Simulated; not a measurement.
Runs of the program on LaBi. Symmetry: Fm-3m, No. 225, cubic system. The conventional cell has a = 6.565 Å, b = 6.565 Å, c = 6.565 Å, α = 90.00°, β = 90.00°, γ = 90.00°. Bi (site symmetry m-3m) has 6 La at 3.28 Å as nearest neighbours. Around La (site symmetry m-3m) lie 6 Bi at 3.28 Å.

| task | level | spin | cell | k mesh | points for each segment of the path | gap on the mesh (eV) | pressure (GPa) | relaxed volume (Å³/atom) |
| --- | --- | --- | --- | --- | --- | --- | --- | --- |
| relaxation of cell and atoms | LDA | off | relaxed | 7 × 7 × 7 | - | - | 0.0 | (b) |
| band structure | LDA | SOC, no magnetisation | as given | 5 × 5 × 5 | 14 | none | -1.8 | - |
| band structure | PBEsol | off | as given | 7 × 7 × 7 | 14 | none | (a) | - |
| band structure | LDA | off | as given | 7 × 7 × 7 | 14 | none | -1.5 | - |
| relaxation of cell and atoms | PBEsol | off | relaxed | 7 × 7 × 7 | - | - | 0.0 | 35.25 |

Alike in all rows: potentials or basis built-in PAW; cutoff (eV) 420; smearing fermi-dirac 0.05 eV.

Question: Estimate the missing entries.

Answer: (a) -0.2; (b) 34.41.

Caveats: the PAW data sets come from PBE, with cores solved anew for the run's functional, which leaves a small shift of forces and pressure; spin-orbit coupling is left out, which moves the levels of the heavy elements (some runs); the plane-wave basis is chosen anew once the cell has moved, so the energies of steps on either side of that aren't comparable (some runs).

A k mesh can miss the band edges, and rows without SOC leave out spin-orbit coupling on Bi, La.

A gap of «none» marks a metal or a gap under the smearing width.

Runs at the PBE level aren't shown here.

Wall times with 2 atoms in the input: PBEsol band structure, 3 s; LDA cell relaxation, 3.4 s; PBEsol cell relaxation, 3.7 s; LDA band structure, 4.2 s; LDA band structure with spin-orbit coupling, 24 s. They ran on 2 threads of Arm Neoverse V1. Launch command: `dft run input.yaml --threads 2 --pin off --max-ram 5632MiB --backend cpu --events-out ev --progress --plain --runs-dir out`. The times give a sense of scale, and aren't a controlled comparison. The hosts were shared, and the program was a development build.
